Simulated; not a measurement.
## MgSe: frozen-core PAW against all-electron methods

```xyz
4
Lattice="4.1353 0.0000 0.0000 -2.0676 3.5813 0.0000 0.0000 0.0000 6.6776" Properties=species:S:1:pos:R:3 pbc="T T T"
Mg    2.0676    1.1938    3.3275
Mg    0.0000    2.3875    6.6663
Se    2.0676    1.1938    5.8541
Se    0.0000    2.3875    2.5154
```

Atoms are numbered in the order listed.

The cell is the one relaxed in the Materials Project (mp-1018040), not relaxed further here; entries there can be hypothetical. The listed cell was then made from it by scaling, straining or moving an atom.

Methods: DFT, PBEsol, PAW with the program's default frozen-core files, scalar-relativistic; DFT, PBEsol, all-electron PAW with datasets made for the crystal, scalar-relativistic; DFT, PBEsol, all-electron LAPW, scalar-relativistic.

For PAW: a Γ-centred 7×7×4 k mesh, Fermi–Dirac smearing of 0.01 eV, cutoff 420 eV, no spin polarisation; the PAW files were made with PBE, and the program remakes their frozen cores for this functional. The crystal-made all-electron datasets (AE datasets) take a cutoff of 160 eV at this cell. LAPW targets a basis error of 0.5 meV/atom. The runs share mesh, smearing and spin set-up. Plane-wave (PAW) pressures include the program's estimate of the Pulay term.

Stress and pressure are positive in compression.

The change that made this cell: volume scaled by 0.94.

| quantity | PAW | AE datasets | LAPW |
| --- | --- | --- | --- |
| pressure (GPa) | 3.01 | 2.99 | 3.00 |
| stress xx (GPa) | 3.06 | 3.04 | 3.04 |
| stress zz (GPa) | 2.92 | 2.91 | 2.91 |
| force on Mg1, z (eV/Å) | -0.020 | -0.019 | -0.019 |
| force on Se3, z (eV/Å) | 0.020 | 0.019 | 0.019 |
| band gap (eV) | 2.784 | 2.785 | 2.785 |
| field gradient Vzz at Mg1 (10²¹ V/m²) | 0.08 | 0.09 | – |

PAW's pressure differs from the LAPW value by about 0.01 GPa or less. Datasets made for the crystal and LAPW share parts of one code, so their agreement isn't an independent check.

Time and hardware: 3 timed runs behind this (inputs of 4 atoms) took 7.3 to 57 s of wall time each, on one thread of Arm Neoverse V1. Launch command: `dft run input.yaml --threads 1 --pin off --max-ram 6144MiB --backend cpu --events-out ev --progress --plain --runs-dir out`. The hosts were shared, so the times are rough. The program was a development build.
